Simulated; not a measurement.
Clean, relaxed (001) surface of WC, space group P-6m2 (No. 187) (top face towards +c; atoms held fixed, by place in the list: 1, 2, 3):

```xyz
6
Lattice="2.8984 0.0000 0.0000 -1.4492 2.5101 0.0000 0.0000 0.0000 24.0690" Properties=species:S:1:pos:R:3 pbc="T T T"
C     1.4492    0.8367    8.5000
W     0.0000    0.0000    9.9138
C     1.4492    0.8367   11.3276
W     0.0000    0.0000   12.7356
C     1.4492    0.8367   14.1789
W     0.0000    0.0000   15.5302
```

These are results of DFT PBEsol, scalar-relativistic, plane waves, PAW, not measurements. Settings: cutoff 420 eV, Γ-centred mesh 12×12×1 on the computed 6-atom cell, Gaussian smearing of 0.10 eV; no spin polarisation. The cell repeats along c with a dipole correction in the vacuum.

F (atom) is adsorbed on the top face, one adsorbate per 7.3 Å², and relaxed from 3 starting sites (fractions of a and b). E_ads counts from the clean slab and the free adsorbate (spin-polarised where it has unpaired electrons); negative means bound. Heights count from the highest slab atom after relaxation. Δφ is the top face's. Δp counts per cell along +c. Bonded neighbours lie within 1.25 times the sum of covalent radii (1.35 for H) and, on that scale, within 12 % of the closest. With the adsorbate the cell is lengthened along c to keep the vacuum.

```csv
start,ends at,E_ads (eV),height (Å),shortest contact,Δφ (eV),Δp (e·Å)
"top (W) at (0.00, 0.00)","(0.00, 0.00), 1 bonded neighbour (W)",-4.91,1.86,F–W 1.86 Å,+2.47,-0.100
"hollow (W-W-W) at (0.33, 0.67)","(0.33, 0.67), 3 bonded neighbours (W)",-5.02,1.51,F–W 2.25 Å,+0.15,-0.007
"bridge (W-W) at (0.50, 0.00)","(0.59, 0.18), 2 bonded neighbours (W)",-5.06,1.51,F–W 2.15 Å,-0.32,+0.011
```

Among the sites tried, the lowest end comes from the bridge (W-W) at (0.50, 0.00) start; other sites may lie lower.

Each end is the local minimum or symmetric point that its start leads to. The slab is only 7.1 Å thick, so the energies aren't converged with thickness.

Spin polarisation was left out, and a magnetic state may lie lower.

Wall times, where recorded: PBEsol cell relaxation (2 atoms), 13 s on one thread of AMD EPYC 9R45 (Zen 5); PBEsol relaxation (4 runs, 6 to 7 atoms), 45 s to 3.1 min each on one thread of AMD EPYC 7R43 (Zen 3); PBEsol single point, 2.4 min on 4 threads (processor not recorded). Launch command of the longest: `dft run input.yaml --threads 1 --pin off --max-ram 2560MiB --backend cpu --events-out ev --progress --plain --runs-dir out`. This isn't a like-for-like benchmark. Some hosts were shared, and the program was a development build.
